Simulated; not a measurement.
# Ca₄Zn₇As₈: nudged elastic band, vacancy jump

Computed with an electronic-structure code, DFT PBEsol, scalar-relativistic, plane waves, PAW. The runs took a 420 eV cutoff, a Γ-centred 4×4×4 mesh and Gaussian smearing (0.05 eV). No spin polarisation.

5 inner image(s), climbing immediate, force tolerance 0.05 eV/Å, at most 60 iterations, fixed cell.

The run took 8.1 min on 4 threads of AMD EPYC 9R45 96-Core Processor (Zen 5) (shared host), peak memory 6.7 GiB.

Command:
```bash
dft run input.yaml --threads 4 --pin off --max-ram 9216MiB --backend cpu --events-out ev --progress --plain --runs-dir out
```

Input:
```yaml
crystal:
  lattice:
    - [-2.0595594808, 3.5672616619, -6.908631196]
    - [-2.0595594808, 3.5672616619, 6.908631196]
    - [8.2382379232, 1.0e-10, 0.0]
  atoms:
    - { symbol: Ca, position: [0.503866598, 0.4958304764, 0.4996970744] }
    - { symbol: Ca, position: [-0.0013745383, -4.2112e-05, 0.4985833497] }
    - { symbol: Ca, position: [0.5024674146, 0.5004264032, 0.0010373278] }
    - { symbol: Ca, position: [0.0006109246, -0.0014300868, 0.0010373278] }
    - { symbol: Zn, position: [0.5183235202, 0.155625824, 0.1739493443] }
    - { symbol: Zn, position: [0.0072925716, 0.6435187982, 0.6621479024] }
    - { symbol: Zn, position: [0.5186291042, 0.1548553307, 0.6621479024] }
    - { symbol: Zn, position: [0.9849684091, 0.3612280081, 0.3279788556] }
    - { symbol: Zn, position: [0.4667508475, 0.8430104465, 0.3279788556] }
    - { symbol: Zn, position: [0.985027911, 0.3611626028, 0.8461905139] }
    - { symbol: Zn, position: [0.4833677146, 0.8497099421, 0.8330776567] }
    - { symbol: As, position: [0.2094938426, 0.4580720315, 0.1675658741] }
    - { symbol: As, position: [0.7030394038, 0.9658746878, 0.1689140916] }
    - { symbol: As, position: [0.2015377343, 0.461209983, 0.6656521732] }
    - { symbol: As, position: [0.7044421902, 0.9641144389, 0.6656521732] }
    - { symbol: As, position: [0.8046987908, 0.5403466458, 0.3279438371] }
    - { symbol: As, position: [0.2875971913, 0.0232450463, 0.3279438371] }
    - { symbol: As, position: [0.8037364194, 0.5394650618, 0.8432014812] }
    - { symbol: As, position: [0.297621833, 0.0350119223, 0.8326337554] }
basis:
  ecutwfc: 420
kpoints:
  mp_grid: { grid: [4, 4, 4] }
hamiltonian:
  xc: pbesol
scf:
  occupations: { method: gaussian, width: 0.05 }
output:
  forces: true
neb:
  images: 5
  f_tol: 0.05
  max_iterations: 60
  order_check: false
  final_atoms:
    - { symbol: Ca, position: [0.4975326507, 0.4995735307, 0.4989626083] }
    - { symbol: Ca, position: [-0.0006109224, 0.0014299576, 0.4989626083] }
    - { symbol: Ca, position: [0.4961334986, 0.5041694686, 0.0003029672] }
    - { symbol: Ca, position: [0.0013743849, 4.22287e-05, 0.0014166136] }
    - { symbol: Zn, position: [0.5332491502, 0.1569895546, 0.1720211935] }
    - { symbol: Zn, position: [0.0149722413, 0.638837353, 0.6538095943] }
    - { symbol: Zn, position: [0.5166322276, 0.1502900742, 0.6669223019] }
    - { symbol: Zn, position: [1.015031639, 0.6387720434, 0.1720211935] }
    - { symbol: Zn, position: [0.4816763783, 0.8443742992, 0.3260506775] }
    - { symbol: Zn, position: [0.9927074257, 0.3564812026, 0.8378520447] }
    - { symbol: Zn, position: [0.4813708421, 0.845144619, 0.8378520447] }
    - { symbol: As, position: [0.1953012694, 0.4596534522, 0.1720561045] }
    - { symbol: As, position: [0.7124026523, 0.9767548351, 0.1720561045] }
    - { symbol: As, position: [0.1962637165, 0.4605348685, 0.656798585] }
    - { symbol: As, position: [0.7023780954, 0.9649880896, 0.6673661851] }
    - { symbol: As, position: [0.7905062981, 0.5419279622, 0.3324342603] }
    - { symbol: As, position: [0.2969605502, 0.0341253761, 0.3310859263] }
    - { symbol: As, position: [0.7984622663, 0.5387900737, 0.8343478268] }
    - { symbol: As, position: [0.295557753, 0.0358855604, 0.8343478268] }
  climbing: immediate
```

Output (its end):
```
...
    - { symbol: Zn, position: [0.5189399572040282, 0.15293651258267105, 0.17644663534716107] }
    - { symbol: Zn, position: [0.005936755082558087, 0.6399965360717434, 0.6620045273112349] }
    - { symbol: Zn, position: [0.5178570072660655, 0.15168410000153515, 0.663696562958729] }
    - { symbol: Zn, position: [0.9999999779519778, 0.4999999853386502, 0.24999998546236757] }
    - { symbol: Zn, position: [0.4810600481361553, 0.8470634952971374, 0.3235533675017459] }
    - { symbol: Zn, position: [0.994063239168983, 0.3600034631018057, 0.8379954774562344] }
    - { symbol: Zn, position: [0.482143002021008, 0.8483159038853545, 0.836303435898512] }
    - { symbol: As, position: [0.2287355021365567, 0.454229317126693, 0.16075722876380177] }
    - { symbol: As, position: [0.7147192804939229, 0.984780501356612, 0.17158553765959156] }
    - { symbol: As, position: [0.19322524195431337, 0.46392953280858706, 0.6526078200933734] }
    - { symbol: As, position: [0.7043218905569406, 0.9636787397788966, 0.6657149135645907] }
    - { symbol: As, position: [0.7712644935390776, 0.545770689686651, 0.3392427755955056] }
    - { symbol: As, position: [0.2852807276215068, 0.015219506968378788, 0.32841446283648296] }
    - { symbol: As, position: [0.8067747552167593, 0.5360704702243174, 0.847392186203088] }
    - { symbol: As, position: [0.29567811491537666, 0.03632125797574126, 0.8342850839119257] }
```

Self-consistency was reached.

Final band:

```
image s (Å)  ΔE (eV)
    0  0.000    0.000
    1  0.501    0.147
    2  1.001    0.504
    3  1.502    0.683
    4  2.002    0.504
    5  2.503    0.147
    6  3.004    0.000
```

Highest image over the start 0.683 eV, over the end 0.683 eV. The order of the saddle wasn't checked, and a path that keeps a symmetry can read too high.

By iteration:

| iteration | largest band force component (eV/Å) | highest image (eV) |
| --- | --- | --- |
| 1 | 4.058 | 1.789 |
| 2 | 0.722 | 0.739 |
| 3 | 0.192 | 0.690 |
| 4 | 0.026 | 0.683 |

Images of the last band (Å, true forces in eV/Å):

```xyz
19
Lattice="-2.060 3.567 -6.909 -2.060 3.567 6.909 8.238 0.000 0.000" Properties=species:S:1:pos:R:3:forces:R:3 pbc="T T T" image=0 dE_eV=0.0000
Ca    2.058    3.566   -0.056    0.001    0.000   -0.002
Ca    4.110   -0.005    0.009    0.000    0.000    0.000
Ca   -2.057    3.578   -0.014    0.000    0.001    0.001
Ca    0.010   -0.003   -0.014    0.000    0.000    0.001
Zn    0.045    2.404   -2.506   -0.001   -0.001   -0.001
Zn    4.115    2.322    4.395    0.000    0.001    0.001
Zn    4.068    2.402   -2.513    0.001    0.000    0.001
Zn   -0.071    4.802   -4.309    0.000    0.000    0.000
Zn    0.004    4.672    2.599    0.000    0.001    0.000
Zn    4.199    4.802   -4.310   -0.001    0.000    0.000
Zn    4.118    4.755    2.531    0.000    0.000   -0.001
As    0.006    2.381    1.717   -0.001    0.000    0.000
As   -2.046    5.953    1.816    0.000    0.000    0.001
As    4.119    2.364    1.794    0.000    0.000    0.000
As    2.047    5.952    1.794    0.000    0.000    0.000
As   -0.069    4.798   -1.826    0.000    0.001    0.000
As    2.061    1.109   -1.826    0.001   -0.001    0.000
As    4.180    4.792   -1.826    0.001    0.000    0.000
As    6.174    1.187   -1.814   -0.001   -0.001   -0.001
19
Lattice="-2.060 3.567 -6.909 -2.060 3.567 6.909 8.238 0.000 0.000" Properties=species:S:1:pos:R:3:forces:R:3 pbc="T T T" image=1 dE_eV=0.1471
Ca    2.104    3.528   -0.055   -0.073    0.038    0.014
Ca    4.111    0.016    0.029   -0.007    0.001    0.005
Ca   -2.129    3.600    0.025    0.016   -0.007   -0.002
Ca    0.030   -0.007   -0.041   -0.031    0.027    0.027
Zn    0.073    2.396   -2.499   -0.023    0.023    0.048
Zn    4.127    2.305    4.416   -0.035    0.012    0.055
Zn    4.100    2.386   -2.545   -0.008    0.007    0.008
Zn   -0.343    4.952   -4.051    0.377   -0.222   -0.336
Zn   -0.036    4.723    2.554    0.007   -0.008    0.026
Zn    4.140    4.809   -4.350    0.014   -0.005    0.030
Zn    4.143    4.748    2.519   -0.037    0.021    0.028
As   -0.071    2.425    1.655   -0.013    0.007    0.095
As   -2.078    6.055    1.856   -0.005   -0.027   -0.006
As    4.023    2.343    1.856    0.010    0.021   -0.015
As    2.055    5.948    1.774   -0.023    0.013    0.019
As   -0.013    4.756   -1.674   -0.081    0.050   -0.079
As    2.092    1.087   -1.861   -0.027    0.019    0.033
As    4.205    4.780   -1.858   -0.034    0.016    0.040
As    6.196    1.182   -1.809   -0.025    0.013    0.007
19
Lattice="-2.060 3.567 -6.909 -2.060 3.567 6.909 8.238 0.000 0.000" Properties=species:S:1:pos:R:3:forces:R:3 pbc="T T T" image=2 dE_eV=0.5037
Ca    2.147    3.512   -0.050   -0.067    0.027    0.010
Ca    4.101    0.026    0.040   -0.001    0.007    0.008
Ca   -2.161    3.616    0.035    0.002   -0.005    0.003
Ca    0.034   -0.020   -0.049   -0.026    0.026    0.018
Zn    0.077    2.396   -2.514   -0.015    0.021    0.051
Zn    4.128    2.301    4.398   -0.031    0.008    0.058
Zn    4.097    2.385   -2.542   -0.003    0.002   -0.002
Zn   -0.677    5.144   -3.753    0.445   -0.267   -0.376
Zn   -0.058    4.736    2.539   -0.002   -0.001    0.023
Zn    4.121    4.821   -4.368    0.004   -0.004    0.025
Zn    4.154    4.743    2.518   -0.022    0.014    0.014
As   -0.095    2.442    1.590   -0.067    0.043    0.052
As   -2.087    6.078    1.868   -0.023    0.020    0.017
As    4.007    2.338    1.872   -0.030    0.013    0.011
As    2.055    5.948    1.781   -0.023    0.013    0.015
As    0.044    4.720   -1.582   -0.068    0.036    0.009
As    2.092    1.079   -1.867   -0.022    0.025    0.028
As    4.212    4.784   -1.870   -0.034    0.009    0.034
As    6.196    1.182   -1.803   -0.018    0.012    0.003
19
Lattice="-2.060 3.567 -6.909 -2.060 3.567 6.909 8.238 0.000 0.000" Properties=species:S:1:pos:R:3:forces:R:3 pbc="T T T" image=3 dE_eV=0.6830
Ca    2.167    3.510   -0.041   -0.025    0.008    0.001
Ca    4.090    0.029    0.047    0.008   -0.007   -0.002
Ca   -2.167    3.624    0.041    0.025   -0.008   -0.001
Ca    0.029   -0.029   -0.047   -0.008    0.007    0.002
Zn    0.070    2.397   -2.529   -0.001    0.009    0.008
Zn    4.123    2.304    4.380   -0.013    0.002    0.009
Zn    4.089    2.388   -2.530    0.003   -0.004   -0.005
Zn   -1.030    5.351   -3.454    0.000    0.000    0.000
Zn   -0.070    4.738    2.529    0.001   -0.009   -0.008
Zn    4.115    4.830   -4.380    0.013   -0.002   -0.009
Zn    4.150    4.746    2.530   -0.003    0.004    0.005
As   -0.082    2.436    1.558   -0.012    0.015   -0.023
As   -2.087    6.063    1.866    0.000   -0.005   -0.002
As    4.023    2.344    1.870    0.003    0.001   -0.004
As    2.049    5.950    1.792   -0.004    0.001    0.004
As    0.082    4.698   -1.558    0.012   -0.015    0.023
As    2.087    1.072   -1.866    0.000    0.005    0.002
As    4.215    4.790   -1.870   -0.003   -0.001    0.004
As    6.189    1.184   -1.792    0.004   -0.001   -0.004
19
Lattice="-2.060 3.567 -6.909 -2.060 3.567 6.909 8.238 0.000 0.000" Properties=species:S:1:pos:R:3:forces:R:3 pbc="T T T" image=4 dE_eV=0.5037
Ca    2.161    3.518   -0.035   -0.002    0.005   -0.003
Ca    4.085    0.020    0.049    0.026   -0.026   -0.018
Ca   -2.147    3.623    0.050    0.067   -0.027   -0.010
Ca    0.019   -0.026   -0.040    0.001   -0.007   -0.008
Zn    0.058    2.399   -2.539    0.002    0.001   -0.023
Zn    4.117    2.314    4.368   -0.004    0.004   -0.025
Zn    4.084    2.392   -2.518    0.022   -0.014   -0.014
Zn   -1.383    5.558   -3.156   -0.445    0.267    0.376
Zn   -0.077    4.739    2.514    0.015   -0.021   -0.051
Zn    4.110    4.834   -4.398    0.031   -0.008   -0.058
Zn    4.141    4.750    2.542    0.003   -0.002    0.002
As   -0.044    2.414    1.582    0.068   -0.036   -0.009
As   -2.092    6.056    1.867    0.022   -0.025   -0.028
As    4.027    2.351    1.870    0.034   -0.009   -0.034
As    2.043    5.953    1.803    0.018   -0.012   -0.003
As    0.095    4.693   -1.590    0.067   -0.043   -0.052
As    2.087    1.057   -1.868    0.023   -0.020   -0.017
As    4.231    4.796   -1.872    0.030   -0.013   -0.011
As    6.184    1.187   -1.781    0.023   -0.013   -0.015
19
Lattice="-2.060 3.567 -6.909 -2.060 3.567 6.909 8.238 0.000 0.000" Properties=species:S:1:pos:R:3:forces:R:3 pbc="T T T" image=5 dE_eV=0.1471
Ca    2.129    3.535   -0.025   -0.016    0.007    0.002
Ca    4.089    0.007    0.041    0.031   -0.027   -0.027
Ca   -2.104    3.606    0.055    0.073   -0.038   -0.014
Ca    0.008   -0.016   -0.029    0.007   -0.001   -0.005
Zn    0.036    2.411   -2.554   -0.007    0.008   -0.026
Zn    4.098    2.326    4.350   -0.014    0.005   -0.030
Zn    4.095    2.387   -2.519    0.037   -0.021   -0.028
Zn   -1.716    5.750   -2.858   -0.377    0.222    0.336
Zn   -0.073    4.739    2.499    0.023   -0.023   -0.048
Zn    4.111    4.830   -4.416    0.035   -0.012   -0.055
Zn    4.139    4.749    2.545    0.008   -0.007   -0.008
As    0.013    2.379    1.674    0.081   -0.050    0.079
As   -2.092    6.047    1.861    0.027   -0.019   -0.033
As    4.033    2.355    1.858    0.034   -0.016   -0.040
As    2.042    5.952    1.809    0.025   -0.013   -0.007
As    0.071    4.709   -1.655    0.013   -0.007   -0.095
As    2.078    1.080   -1.856    0.005    0.027    0.006
As    4.215    4.792   -1.856   -0.010   -0.021    0.015
As    6.183    1.186   -1.774    0.023   -0.013   -0.019
19
Lattice="-2.060 3.567 -6.909 -2.060 3.567 6.909 8.238 0.000 0.000" Properties=species:S:1:pos:R:3:forces:R:3 pbc="T T T" image=6 dE_eV=0.0000
Ca    2.057    3.557    0.014    0.000   -0.001   -0.001
Ca    4.109    0.003    0.014    0.000    0.000   -0.001
Ca   -2.058    3.568    0.056   -0.001    0.000    0.002
Ca    0.009    0.005   -0.009    0.000    0.000    0.000
Zn   -0.004    2.462   -2.599    0.000   -0.001    0.000
Zn    4.040    2.332    4.310    0.001    0.000    0.000
Zn    4.121    2.379   -2.531    0.000    0.000    0.001
Zn   -1.989    5.900   -2.599    0.000    0.000    0.000
Zn   -0.045    4.730    2.506    0.001    0.001    0.001
Zn    4.124    4.813   -4.395    0.000   -0.001   -0.001
Zn    4.170    4.732    2.513   -0.001    0.000   -0.001
As    0.069    2.336    1.826    0.000   -0.001    0.000
As   -2.061    6.026    1.826   -0.001    0.001    0.000
As    4.058    2.343    1.826   -0.001    0.000    0.000
As    2.064    5.948    1.814    0.001    0.001    0.001
As   -0.006    4.753   -1.717    0.001    0.000    0.000
As    2.046    1.181   -1.816    0.000    0.000   -0.001
As    4.119    4.770   -1.794    0.000    0.000    0.000
As    6.191    1.182   -1.794    0.000    0.000    0.000
```